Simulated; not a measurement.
Calculated with an electronic-structure code: AgSbTe₂, relaxation

input.yaml:

```yaml
crystal:
  lattice:
    - [4.262599, 0.0, 0.0]
    - [-2.131299, 3.691523, 0.0]
    - [-2.131299, 1.230508, 6.96091]
  atoms:
    - { symbol: Te, position: [0.24998, 0.75002, 0.74994] }
    - { symbol: Te, position: [0.75002, 0.24998, 0.25006] }
    - { symbol: Ag, position: [0.5, 0.5, 0.5] }
    - { symbol: Sb, position: [0.0, 0.0, 0.0] }
  symmetry: { tolerance: 0.0003 }
kpoints:
  mp_grid: { grid: [7, 7, 7], shift: [0, 0, 0] }
magnetization:
  spin_polarized: false
scf:
  occupations: { method: fermi_dirac }
  lower_state_search: "off"
hamiltonian:
  pseudopotentials: { kind: paw }
  xc: r2scan
basis:
  ecutwfc: 500
  fft_grid_basis: typed
relax:
  max_steps: 40
  cell: { p_target: 0.0 }
output:
  forces: true
  stress: true
  eigenvalues: true
  bader: true
  populations: true
  elf: true
  write_potential: true
  volumetric_format: npy
  dos:
    e_range: [-12, 8]
    de: 0.05
    projected: { site_lists: { Ag: [Ag], Sb: [Sb], Te: [Te] } }
checkpoint:
  read: saved_state
```

Run with:

```bash
dft run input.yaml --threads 2 --pin off --max-ram 3584MiB --backend cpu --events-out ev --progress --plain --runs-dir out
```

Origin of the cell: a database entry, scaled a little.

The smearing width isn't typed, so it takes its default of 0.1 eV.

The saved state is a converged single point of the same cell.

Output (shortened):

```
SCF iter   1: F=-28093.025880 eV  HF=-28093.026042 eV  Δρ=5.32e-4  dr2=4.79e-4  dr2_τ=7.67e-5
SCF iter   2: F=-28093.025942 eV  HF=-28093.026179 eV  Δρ=3.69e-4  dr2=2.59e-4  dr2_τ=6.89e-6
SCF iter   3: F=-28093.026112 eV  HF=-28093.026120 eV  Δρ=8.76e-5  dr2=1.08e-5  dr2_τ=6.57e-7
SCF iter   4: F=-28093.026104 eV  HF=-28093.026104 eV  Δρ=1.36e-5  dr2=1.98e-7  dr2_τ=1.50e-8
SCF iter   5: F=-28093.026104 eV  HF=-28093.026104 eV  Δρ=2.66e-6  dr2=6.14e-9  dr2_τ=2.91e-10
relax step   1: F+E_penalty+E_count = -28093.026104 eV  Δ(F+E_penalty+E_count) = +0.000e0 eV  max|allowed force component| = 6.084e-1 eV/Å  Δτ_max = 0.0000 Å  P = +2.864 GPa  Ω = 109.533 Å³ […]
relax step   2: F+E_penalty+E_count = -28092.932626 eV  Δ(F+E_penalty+E_count) = +9.348e-2 eV  max|allowed force component| = 7.903e-1 eV/Å  Δτ_max = 0.1996 Å  P = -3.050 GPa  Ω = 119.327 Å³ […]
relax step   3: F+E_penalty+E_count = -28093.100914 eV  Δ(F+E_penalty+E_count) = -7.481e-2 eV  max|allowed force component| = 8.572e-2 eV/Å  Δτ_max = 0.0857 Å  P = -0.503 GPa  Ω = 114.313 Å³ […]
relax step   4: F+E_penalty+E_count = -28093.103371 eV  Δ(F+E_penalty+E_count) = -2.457e-3 eV  max|allowed force component| = 1.211e-2 eV/Å  Δτ_max = 0.0093 Å  P = -0.045 GPa  Ω = 113.497 Å³ […]
relax step   5: F+E_penalty+E_count = -28093.103413 eV  Δ(F+E_penalty+E_count) = -4.147e-5 eV  max|allowed force component| = 2.234e-4 eV/Å  Δτ_max = 0.0017 Å  P = +0.002 GPa  Ω = 113.428 Å³ […]
relax step   6: F+E_penalty+E_count = -28093.104163 eV  Δ(F+E_penalty+E_count) = -7.498e-4 eV  max|allowed force component| = 1.721e-4 eV/Å  Δτ_max = 0.0000 Å  P = +0.008 GPa  Ω = 113.428 Å³  stress off target by 1.01e-2 GPa […]
SCF 6 converged in 6 iterations: F = -28093.104163 eV  dr2 = 9.82e-12
basis re-selected at this cell: Δ(F+E_penalty+E_count) = -7.498e-4 eV, ΔP = +0.007 GPa vs the last step (what re-selecting the basis moved, of the pressure what is left beyond the Pulay corre […]
SCF converged after 6 iterations
Free energy (F): -28093.104163 eV
Harris-Foulkes:  -28093.104163 eV  (|F-HF|=0.00e0)
Internal energy: -28093.074802 eV  (E = F + TS)
E sigma→0 (E₀):  -28093.089482 eV
Entropy (-TS):   -0.029361 eV (-7.340 meV/atom)
Fermi energy:    10.521699 eV
--- Per-component energies (eV) ---
  E_band       = -1044.293428
  E_kinetic    = 1093.573278
  E_local      = -6878.173576  (includes V_loc(G=0)·N_el)
  E_nonlocal   = -175.471162
  E_hartree    = 3590.244980
  E_xc         = -534.664385
  E_vxc        = -586.866007  (∫ρ·V_xc dr)
  E_paw        = -17897.658826  (= ΣΔE_a)
  E_vpaw       = -1717.151804  (= ΣTr[D̂ρ^β])
  E_aug_tail   = -0.000026  (compensation charges beyond the density's cutoff)
  E_vtau       = 39.305675  (kinetic-family band-sum trace: ∫τ·v_τ [+ j·A + Jᵃ·Aᵃ] dr)
  E_ewald      = -7291.491522
  E_core_change = 0.566437  (= ΣΔE_core)
  E_smearing   = -0.029361  (= −TS)
  Σ components = -28093.104163   (vs F -28093.104163, Δ=0.00e0)
--- Forces (eV/Å), atoms counted from 1 ---
  atom   1  Te    -0.000000    -0.000000    -0.000172
  atom   2  Te     0.000000     0.000000     0.000172
  atom   3  Ag    -0.000000     0.000000     0.000000
  atom   4  Sb     0.000000     0.000000     0.000000
  max |Σ_I F_I| component: 0.0 eV/Å
--- Stress (GPa, compression-positive) ---
        0.007537      -0.000000       0.000000
       -0.000000       0.007537       0.000000
        0.000000       0.000000       0.010064
  P = ⅓ Tr σ = 0.0084 GPa (0.084 kbar)
--- Relaxed structure (5 steps of the walk, 4 accepted, 1 SCFs on fresh bases) ---
  F+E_penalty+E_count = -28093.104163 eV   max|allowed force component| = 1.721e-4 eV/Å   (the final SCF, on the basis selected at the relaxed cell)
  cell:  # Å, volume = 113.4280 Å³
    - [4.338774, -2.938e-7, -1.038e-7]
    - [-2.169387, 3.757488, -3.802e-8]
    - [-2.169387, 1.252496, 6.957539]
  atoms:
    - { symbol: Te, position: [0.246405, 0.753595, 0.739214] }
    - { symbol: Te, position: [0.753595, 0.246405, 0.260786] }
    - { symbol: Ag, position: [0.500000, 0.500000, 0.5] }
    - { symbol: Sb, position: [0.0, 0.0, 0.0] }
--- Löwdin populations: 4 sites ---
  site symbol       q [e]
     0     Te     16.2902
     1     Te     16.2902
     2     Ag     18.5463
     3     Sb     14.6692
  spilling = 0.003093 (of n_electrons = 66.000000)
--- Bader charges: 4 sites ---
  site symbol  charge [e]  shift [e]
     0     Te     -0.4029     0.0000
     1     Te     -0.4029     0.0000
     2     Ag      0.2161     0.0000
     3     Sb      0.5897     0.0000
  estimated error of the sums over rays = 3.9e-4 e
```

The starting structure.

Space group R-3m (No. 166); the run's cell has a = 4.263 Å, b = 4.263 Å, c = 7.383 Å, α = 73.22°, β = 106.78°, γ = 120.00°. Shortest distances: Ag–Te 3.01 Å, Sb–Te 3.01 Å.

The relaxed structure.

Space group R-3m (No. 166); the run's cell has a = 4.339 Å, b = 4.339 Å, c = 7.395 Å, α = 72.94°, β = 107.06°, γ = 120.00°. Shortest distances: Ag–Te 3.01 Å, Sb–Te 3.09 Å.

```yaml
Free_energy_lowered_by: 19.5 meV/atom
Volume_change: 3.56 %
Final_pressure: 0.01 GPa
Relaxation_steps_listed: 6
```

Caveats: no spin-orbit coupling, though heavy elements are present; the relaxation held the start's symmetry, so the end may be a saddle point.

Time: 120 s on 2 threads of Arm Neoverse V1, with other jobs on the host, peak memory 0.76 GiB, from a saved density.
